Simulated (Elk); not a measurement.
The cell is COD entry 1522549, as deposited and not checked against the literature; nothing was relaxed.

A run on HoZn: DFT, AM05, all-electron APW+lo, Dirac cores, scalar-relativistic bands (Elk 11.2.3 with local patches). The input:

```
tasks
  0
  110
  115
  15

xctype
  30

rgkmax
  8.0

gmaxvr
  16.0

lmaxapw
  10

lmaxo
  7

lmaxi
  3

nrmtscf
  2.0

nempty
  8

epspot
  1e-06

epsengy
  1e-05

maxscl
  120

hmaxvr
  6.0

lradstp
  4

swidth
  0.002

reducebf
  0.5

spinpol
  .true.

tforce
  .true.

sppath
  './'

avec
  6.70474829017 0.00000000000 0.00000000000
  0.00000000000 6.70474829017 0.00000000000
  0.00000000000 0.00000000000 6.70474829017

atoms
  2
  'Ho.in'
  1
  0.000000000000 0.000000000000 0.000000000000   0.000 0.000 -0.500
  'Zn.in'
  1
  0.500000000000 0.500000000000 0.500000000000   0.000 0.000 0.000

ngridk
  9 9 9
```

Sphere radii set in the species files: Ho 2.80, Zn 2.40 bohr.

Messages:

```
Error(init0): requested spin-polarised run with spin-unpolarised
 exchange-correlation functional
```

**Question.** Did this run give a result to trust?

**Answer.** No result was made: Error(init0): requested spin-polarised run with spin-unpolarised exchange-correlation functional.

Time and hardware: the Elk run behind this (2 atoms in its input) lasted 0.03 s of wall time on one thread of Arm Neoverse N1. Command: `OMP_NUM_THREADS=1 elk`. The host was shared with other jobs, which can slow a run.
